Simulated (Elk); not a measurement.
# NaCl: equation of state with PBEsol

The system is NaCl.

```
CELL_PARAMETERS angstrom
0.00000 2.79406 2.79406
2.79406 0.00000 2.79406
2.79406 2.79406 0.00000
ATOMIC_POSITIONS crystal
Cl 0.50000 0.50000 0.50000
Na 0.00000 0.00000 0.00000
```

The cell is a database's computed one.

| Property | Result |
| --- | --- |
| Program | Elk 11.2.3 (patched build) |
| Task | equation of state |
| Functional | PBEsol |
| Potentials or basis | APW+lo converged |
| rgkmax | 10 |
| k mesh | 8 × 8 × 8 |
| Occupations | fermi-dirac, width 0.05 eV |
| Spin | no spin polarisation |
| Local orbitals added to the species files | ["Cl d", "Na d"] |
| Muffin-tin radii | Na 2.2, Cl 2.2 bohr |
| gmaxvr | 20 |
| lmaxapw | 10 |
| lmaxo | 8 |
| nrmtscf | 1.5 |
| nxlo | 2 |
| lorbcnd | yes |
| nempty | 8 |
| epspot | 1e-06 |
| epsengy | 1e-05 |
| maxscl | 120 |
| tforce | yes |

| Property | Result |
| --- | --- |
| Equilibrium volume | 21.98 Å³/atom |
| Bulk modulus | 26 GPa |
| Pressure derivative of the bulk modulus | 4.7 |

Energy against volume, from the lowest point:
```csv
volume (Å³/atom),energy (meV/atom)
20.504,9.00
20.940,4.23
21.376,1.30
21.813,0.00
22.249,0.16
22.685,1.63
23.121,4.26
```

All runs of the series together: 5.7 min on 2 threads of Arm Neoverse V1, with other jobs on the host.
